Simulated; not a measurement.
# SnPt (P6_3/mmc): reference runs

Aim: a first look at SnPt with PBE, on the cell as given and on a disturbed one, and energy against volume gives the equilibrium volume and stiffness.

All numbers are computed with an electronic-structure code; they aren't measurements. Logs are shortened: lines on timing, memory, paths and dates and some standing lists are left out, and cuts for length are marked.

### 1 The crystal as given

It takes space group P6_3/mmc (No. 194, hexagonal). The conventional cell has a = 4.101 Å, b = 4.101 Å, c = 5.441 Å, α = 90.00°, β = 90.00°, γ = 120.00°. Pt (site symmetry -3m) is surrounded by 2 Pt at 2.72 Å and 6 Sn at 2.73 Å. Sn (site symmetry -6m2) has 6 Pt at 2.73 Å as nearest neighbours.

### 2 Single point, PBE

The input, input.yaml:

```yaml
crystal:
  lattice:
    - [4.1014, 0.0, 0.0]
    - [-2.0507, 3.5519165911, 0.0]
    - [0.0, 0.0, 5.4405]
  atoms:
    - { symbol: Pt, position: [0.0, 0.0, 0.5] }
    - { symbol: Pt, position: [0.0, 0.0, 0.0] }
    - { symbol: Sn, position: [0.6666666667, 0.3333333333, 0.75] }
    - { symbol: Sn, position: [0.3333333333, 0.6666666667, 0.25] }
hamiltonian:
  xc: pbe
  pseudopotentials: { kind: paw }
kpoints:
  mp_grid: { grid: [8, 8, 5] }
scf:
  occupations: { method: fermi_dirac, width: 0.05 }
output:
  forces: true
  stress: true
  eigenvalues: true
  write_density: true
  write_potential: true
  elf: true
  volumetric_format: npy
```

Potentials or basis: built-in PAW.

Run with:

```
$ dft run input.yaml --threads 2 --pin off --max-ram 5120MiB --backend cpu --events-out ev --progress --plain --runs-dir out
```

Output:

```text
Warning: RAYON_NUM_THREADS=2 ignored (pool sized by the plan → 2); use --threads N
Engine: dft, aarch64-unknown-linux-gnu
Pseudopotentials: kind: paw
Pseudopotential: Pt, paw, valence charge 18, recommended cutoff 420 eV (normal), Pt.paw
Pseudopotential: Sn, paw, valence charge 14, recommended cutoff 420 eV (normal), Sn.paw
Functional definition: PBE
  parameter kappa = 0.804
  parameter beta = 0.06672455060314922
  exchange = pbe_x(kappa = kappa, mu = beta*pi^2/3)
  correlation = pbe_c(beta = beta)
Crystal: 4 atoms, lattice volume = 79.256 Å³
Basis set: ecut = 420 eV, 1555 PW (Γ), exchange–correlation on 60×60×80 points (8 copies of the dense FFT grid, shifted against one another)
Bands: 39, of which v1, the nominal top of the filled ones, is band 32 counted from 1 (31 counted from 0)
Symmetry: 24 space group operations
Space group: P63/mmc (ITA 194), of the structure as read, at distance tolerance 4.3e-5 Å
k-points: 30 of 320
Non-local potential: Pt, projectors of the file, l = 0: 3, l = 1: 2, l = 2: 2, l = 3: 1
Non-local potential: Sn, projectors of the file, l = 0: 2, l = 1: 2, l = 2: 2, l = 3: 2
PAW form: soft (Blöchl's): semilocal exchange-correlation on the pseudo side does not see the compensation charge
PAW one-centre angular grid: Pt, 590 points (default); XC on 64 Gauss nodes
PAW one-centre angular grid: Sn, 590 points (default); XC on 64 Gauss nodes
Initial density: superposition of atomic densities (neutral atoms: chi_scale 0, normalization atom), corrected by the library's trained network
Initial wavefunctions: pseudopotential atomic-orbital guess
Functional: x = pbe(κ = 0.804, μ = 0.2195149727645171), c = pbe(β = 0.06672455060314922)
SCF iter   1: F=—  HF=-37096.637913 eV  |F-HF|=—  |Δ(HF+E_count)|=         —  Δρ=3.07e-3  dr2=1.98e-3  ethr=1.77e-3  ⟨swp⟩=6.8  Hψ=4787  notcnv=0  defer=3
preconditioner: auto → LDOS  [insulator: Δε(μ)=0.176 eV  Ē_g=15.859 eV  σ=0.050 eV  W_gap=0.64  n_scr=22 (ndim 8)  ℏωp=28.9 eV  f_vac=0.011  D(μ)=0.88/eV (n_scr^D=2)  ε∞_Penn≈4.3  β→1.0]
SCF iter   2: F=—  HF=-37096.638781 eV  |F-HF|=—  |Δ(HF+E_count)|=   8.69e-4  Δρ=6.44e-4  dr2=4.57e-4  ethr=3.09e-6  ⟨swp⟩=2.7  Hψ=2394  notcnv=0  defer=20
SCF iter   3: F=—  HF=-37096.638650 eV  |F-HF|=—  |Δ(HF+E_count)|=   1.31e-4  Δρ=2.68e-4  dr2=7.49e-5  ethr=7.14e-7  ⟨swp⟩=2.6  Hψ=2043  notcnv=0  defer=20
SCF iter   4: F=—  HF=-37096.638638 eV  |F-HF|=—  |Δ(HF+E_count)|=   1.26e-5  Δρ=6.17e-5  dr2=2.32e-6  ethr=1.17e-7  ⟨swp⟩=2.0  Hψ=1465  notcnv=0  defer=20
iter 5 did not close the SCF: its close was put off for the readings that it lacked (scf_convergence_deferred on its scf_iter line)
SCF iter   5: F=-37096.638637 eV  HF=-37096.638637 eV  |F-HF|=2.74e-9  |Δ(HF+E_count)|=   7.61e-7  Δρ=1.09e-5  dr2=6.12e-8  ethr=3.62e-9  ⟨swp⟩=2.0  Hψ=2019  notcnv=0  defer=20
SCF iter   6: F=-37096.638637 eV  HF=-37096.638637 eV  |F-HF|=1.85e-9  |Δ(HF+E_count)|=   1.83e-8  Δρ=2.80e-6  dr2=4.30e-9  ethr=9.57e-11  ⟨swp⟩=10.4  Hψ=8364  notcnv=0
SCF 1 converged in 6 iterations: F = -37096.638637 eV  dr2 = 4.30e-9
SCF converged after 6 iterations
Free energy (F): -37096.638637 eV
Harris-Foulkes:  -37096.638637 eV  (|F-HF|=1.85e-9)
Internal energy: -37096.631099 eV  (E = F + TS)
E sigma→0 (E₀):  -37096.634868 eV
Entropy (-TS):   -0.007538 eV (-1.884 meV/atom)
Fermi energy:    16.540472 eV
--- Per-component energies (eV) ---
  E_band       = -526.186800
  E_kinetic    = 1658.060185
  E_local      = -5439.847299  (includes V_loc(G=0)·N_el)
  E_nonlocal   = 335.886710
  E_hartree    = 2510.590278
  E_xc         = -1290.697563
  E_vxc        = -801.193353  (∫ρ·V_xc dr)
  E_paw        = -27188.434969  (= ΣΔE_a)
  E_vpaw       = -1300.269964  (= ΣTr[D̂ρ^β])
  E_aug_tail   = 0.000423  (compensation charges beyond the density's cutoff)
  E_ewald      = -7682.188864
  E_smearing   = -0.007538  (= −TS)
  E_closure    = 0.000000  (closes the sum)
  Σ components = -37096.638637   (vs F -37096.638637, Δ=0.00e0)
--- Forces (eV/Å), atoms counted from 1 ---
  atom   1  Pt     0.00000000     0.00000000     0.00000000
  atom   2  Pt     0.00000000     0.00000000     0.00000000
  atom   3  Sn     0.00000000    -0.00000000    -0.00000000
  atom   4  Sn     0.00000000     0.00000000     0.00000000
  max |Σ_I F_I| component: 4.21e-30 eV/Å
--- Stress (GPa, compression-positive) ---
        7.697813       0.000000       0.000000
       -0.000000       7.697813       0.000000
        0.000000       0.000000       7.672147
  P = ⅓ Tr σ = 7.6893 GPa (76.893 kbar)
--- Band table (eV; the first three rows and the last of 30) ---
  k-point 0: bands = ["-82.1869", "-82.1719", "-36.6795", "-36.4108", "-36.4108", "-36.3804", "-36.3804", "-36.3669", "-5.1050", "-5.1050", "-5.0526", "-5.0526", "-5.0467", "-5.0335", "-5.0335", "-5.0292", "-5.0066", "-5.0066", "5.0564", "10.0552", "10.2750", "10.7582", "11.0927", "11.0927", "12.2780", "12.2780", "13.2225", "13.2225", "14.5341", "14.5341", "17.7461", "18.3002", "18.3002", "20.3313", "21.3428", "21.8528", "21.8528", "22.4377", "23.2135"]
  k-point 1: bands = ["-82.1855", "-82.1733", "-36.6502", "-36.4079", "-36.4079", "-36.3972", "-36.3833", "-36.3833", "-5.0979", "-5.0979", "-5.0542", "-5.0542", "-5.0447", "-5.0331", "-5.0331", "-5.0305", "-5.0126", "-5.0126", "5.2925", "8.4969", "11.0499", "11.2666", "11.2666", "11.7949", "12.4123", "12.4123", "13.0002", "13.0002", "14.1176", "14.1176", "17.1481", "18.8813", "18.8813", "20.1796", "20.9048", "21.6952", "21.6952", "22.9641", "23.3088"]
  k-point 2: bands = ["-82.1817", "-82.1771", "-36.5728", "-36.4762", "-36.4003", "-36.4003", "-36.3909", "-36.3909", "-5.0801", "-5.0801", "-5.0623", "-5.0623", "-5.0397", "-5.0343", "-5.0313", "-5.0313", "-5.0246", "-5.0246", "5.9805", "7.0705", "11.7534", "11.7534", "11.8169", "12.4215", "12.4215", "12.4816", "12.7979", "12.7979", "13.3943", "13.3943", "16.9827", "18.3724", "20.0495", "20.0495", "21.1117", "21.1117", "22.0720", "23.3616", "23.5832"]
  k-point 29: bands = ["-82.1817", "-82.1771", "-36.5724", "-36.4760", "-36.4024", "-36.4017", "-36.3928", "-36.3922", "-5.0836", "-5.0744", "-5.0743", "-5.0456", "-5.0386", "-5.0314", "-5.0238", "-5.0222", "-5.0032", "-5.0027", "8.3196", "8.3631", "10.5570", "11.1555", "11.3960", "12.0135", "12.4152", "12.6249", "12.8799", "13.2467", "13.3075", "13.4958", "14.5742", "14.9720", "15.5117", "16.2516", "21.7597", "22.1239", "23.4796", "23.7575", "24.7767"]
```

Wall time 3.7 s (2 threads of Arm Neoverse V1, shared host); peak memory 0.39 GiB.

What came out:

```yaml
Free_energy: -37096.6386 eV
Pressure: 7.7 GPa
Band_gap_on_the_k_mesh: none (metal or under the smearing width)
```

Levels at points of the mesh, in eV from the Fermi level:
```csv
k point,band 29,band 30,band 31,band 32,band 33,band 34,band 35,band 36
"(0.00, 0.00, 0.00)",-2.01,-2.01,1.21,1.76,1.76,3.79,4.80,5.31
"(0.00, -0.50, 0.00)",-2.16,-2.04,-1.98,-1.88,-1.52,1.06,2.65,5.19
```

(Part 1 of 2 ends here.)
